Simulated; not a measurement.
Crystal: MnSe.

```xyz
2
Lattice="0.0000 2.9100 2.9100 2.9100 0.0000 2.9100 2.9100 2.9100 0.0000" Properties=species:S:1:pos:R:3 pbc="T T T"
Se    4.3650    4.3650    4.3650
Mn    0.0000    0.0000    0.0000
```

Alike in all runs: program unnamed; functional PBE; potentials or basis built-in PAW; cutoff 420 eV (not typed: the program's choice for these potentials); k mesh 7 × 7 × 7; occupations fermi-dirac, width 0.05 eV.

Problem. Only the start or the spin constraint differs. Which run ends lowest in energy?
A. collinear spin, ferromagnetic start of up to 2 μB; fixed moment 2
B. collinear spin, program default start; fixed moment 0
C. collinear spin, ferromagnetic start of up to 5 μB; fixed moment 5
D. collinear spin, ferromagnetic start of up to 4 μB; fixed moment 4
E. collinear spin, ferromagnetic start of up to 1 μB; fixed moment 1
F. collinear spin, ferromagnetic start of up to 3 μB; fixed moment 3

Solution. C.

| start | free energy over the lowest (meV/atom) | net moment (μB) | site or absolute moments (μB) | gap |
| --- | --- | --- | --- | --- |
| collinear spin, ferromagnetic start of up to 1 μB; fixed moment 1 | 773.8 | 1.00 | Se -0.08; Mn +0.94 | - |
| collinear spin, ferromagnetic start of up to 2 μB; fixed moment 2 | 623.2 | 2.00 | Se -0.12; Mn +2.05 | - |
| collinear spin, ferromagnetic start of up to 8 μB; fixed moment 8 | 4770.7 | 8.00 | Se +1.08; Mn +4.76 | - |
| collinear spin, ferromagnetic start of up to 4 μB; fixed moment 4 | 117.3 | 4.00 | Se -0.04; Mn +3.68 | - |
| collinear spin, ferromagnetic start of up to 6 μB; fixed moment 6 | 1393.5 | 6.00 | Se +0.43; Mn +4.42 | - |
| collinear spin, ferromagnetic start of up to 3 μB; fixed moment 3 | 373.2 | 3.00 | Se -0.12; Mn +2.93 | - |
| collinear spin, ferromagnetic start of up to 5 μB; fixed moment 5 | 0.0 | 5.00 | Se +0.11; Mn +4.26 | - |
| collinear spin, program default start; fixed moment 0 | 840.9 | 0.00 | - | - |

All polarised runs hold their moment fixed, so the table maps the energy against it. A still lower state may exist.

Caveats: the total moment is fixed, so each spin has its own Fermi level; a cell with one magnetic atom can't hold antiferromagnetic order, which such compounds often take (some runs).

Timing: 8 timed runs behind this (PBE single point; inputs of 2 atoms) took 3.1 to 18 s of wall time each (median 3.9 s), on 2 threads of AMD EPYC 7R43 (Zen 3). Launch command: `dft run input.yaml --threads 2 --pin off --max-ram 5632MiB --backend cpu --events-out ev --progress --plain --runs-dir out`. The hosts were shared, and the program was a development build.
